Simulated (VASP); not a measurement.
Here is a VASP 6.6.1 calculation.

Contents of INCAR:

```
  PREC = Accurate
  ENCUT = 600
  EDIFF = 1E-7
  ISMEAR = 0
  SIGMA = 0.03
  LREAL = F
  LASPH = T
  NELM = 150
  ALGO = Normal
  ISIF = 3
  LWAVE = F
  LCHARG = F
  ISPIN = 2
  MAGMOM = 0 0 4 -4 0 0 0 0 0 0
  LORBIT = 11
  LMAXMIX = 6
  LDAU = T
  LDAUTYPE = 2
  LDAUL = -1 2 -1
  LDAUU = 0 3.3 0
  LDAUJ = 0 0 0
  LDAUPRINT = 1
  GGA = PE
  IBRION = 2
  NSW = 90
  EDIFFG = -0.005
  AMIX = 0.2
  BMIX = 1E-4
  AMIX_MAG = 0.8
  BMIX_MAG = 1E-4
  KPAR = 4
```

The input KPOINTS:

```
regular mesh
0
Gamma
  6 6 6
```

The input POSCAR:

```
LaCoO3                                  
1.0
    2.8063492583      1.6202464961      4.3782133072
   -2.8063492583      1.6202464961      4.3782133072
    0.0000000000     -3.2404929921      4.3782133072
  La              Co              O             
     2     2     6
Direct
     0.2500000000000000    0.2500000000000000    0.2500000000000000
     0.7500000000000000    0.7500000000000000    0.7500000000000000
     0.0000000000000000    0.0000000000000000    0.0000000000000000
     0.5000000000000000    0.5000000000000000    0.5000000000000000
     0.1812050915014798    0.3187949084985203    0.7500000000000000
     0.7500000000001006    0.1812050915015802    0.3187949084983192
     0.3187949084984197    0.7499999999998994    0.1812050915016808
     0.8187949084985201    0.6812050915014799    0.2500000000000000
     0.2499999999998995    0.8187949084984197    0.6812050915016811
     0.6812050915015803    0.2500000000001006    0.8187949084983189
```

Potentials or basis: VASP PAW PBE potentials, release 64 (La, Co, O).

The run is started by

```sh
$ cat potpaw_PBE.64/La/POTCAR potpaw_PBE.64/Co/POTCAR potpaw_PBE.64/O/POTCAR > POTCAR
$ mpirun -np 4 vasp_std > vasp.out
```

Problem. Estimate the relaxed volume.

Solution. 11.94 Å³/atom.

Problem. Estimate the band gap on the k mesh.

Solution. 1.11 eV, indirect (least direct gap 1.13 eV).

Problem. What does it give for the net moment?

Solution. 0.00 μB per cell.

Problem. Estimate the site moments.

Solution. La +0.00; Co +2.92, -2.92; O +0.00 μB.

Final structure:
```xyz
10
Lattice="2.8057 1.6198 4.3776 -2.8057 1.6198 4.3776 0.0000 -3.2397 4.3776" Properties=species:S:1:pos:R:3 pbc="T T T"
La    0.0000    0.0000    3.2832
La    0.0000    0.0000    9.8496
Co    0.0000    0.0000    0.0000
Co    0.0000    0.0000    6.5664
O    -0.3860   -1.6198    5.4720
O     1.5958    0.4757    5.4720
O    -1.2098    1.1442    5.4720
O     0.3860    1.6198    7.6608
O    -1.5958   -0.4757    7.6608
O     1.2098   -1.1442    7.6608
```

Caveat: spin-orbit coupling is left out, which moves the levels of the heavy elements. The state reached can hang on the start; a lower one may exist.

The PBE+U cell relaxation behind this (10 atoms in its input) took 8.2 min (wall time) on 4 MPI ranks of Intel Xeon Platinum 8488C (Sapphire Rapids). The host was shared, so the time is rough.
